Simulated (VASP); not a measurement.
YAs:

```
CELL_PARAMETERS angstrom
0.00000 2.91259 2.91259
2.91259 0.00000 2.91259
2.91259 2.91259 0.00000
ATOMIC_POSITIONS crystal
Y 0.50000 0.50000 0.50000
As 0.00000 0.00000 0.00000
```

| Property | Result |
| --- | --- |
| Program | VASP 6.6.1 |
| Task | relaxation of cell and atoms |
| Functional | LDA |
| Potentials or basis | VASP PAW LDA potentials, release 64 (Y_sv, As) |
| Cutoff | 600 eV |
| k mesh | 12 × 12 × 12 |
| Occupations | gaussian, width 0.1 eV |
| Spin | no spin polarisation |

At the start: pressure -5.0 GPa; volume 24.71 Å³/atom.

Q: Where does the relaxation end?

A: Over 3 steps the energy falls by 25.4 meV/atom and the volume is 23.17 Å³/atom (-6.2 %); space group Fm-3m (No. 225, to 0.05 Å).

The path:
```tsv
step	energy change (eV)	largest force (eV/Å)	pressure (GPa)	volume (Å³)
1	0.0000	0.0000	-4.98	49.42
2	-0.0197	0.0000	4.72	44.12
3	-0.0508	0.0000	-0.02	46.34
```

Final structure:
```cif
data_structure
_symmetry_space_group_name_H-M 'P 1'
_symmetry_Int_Tables_number 1
_cell_length_a 4.0317
_cell_length_b 4.0317
_cell_length_c 4.0317
_cell_angle_alpha 60.000
_cell_angle_beta 60.000
_cell_angle_gamma 60.000
_cell_volume 46.34
loop_
_atom_site_label
_atom_site_type_symbol
_atom_site_fract_x
_atom_site_fract_y
_atom_site_fract_z
_atom_site_occupancy
Y1 Y 0.50000 0.50000 0.50000 1
As1 As 0.00000 0.00000 0.00000 1
```

Timing: the LDA cell relaxation behind this (2 atoms in its input) needed 3.8 min of wall time on one MPI rank of Intel Xeon Platinum 8259CL (Skylake/Cascade Lake). Command: `mpirun -np 1 vasp_std > vasp.out`. The host was shared, so the time is rough.
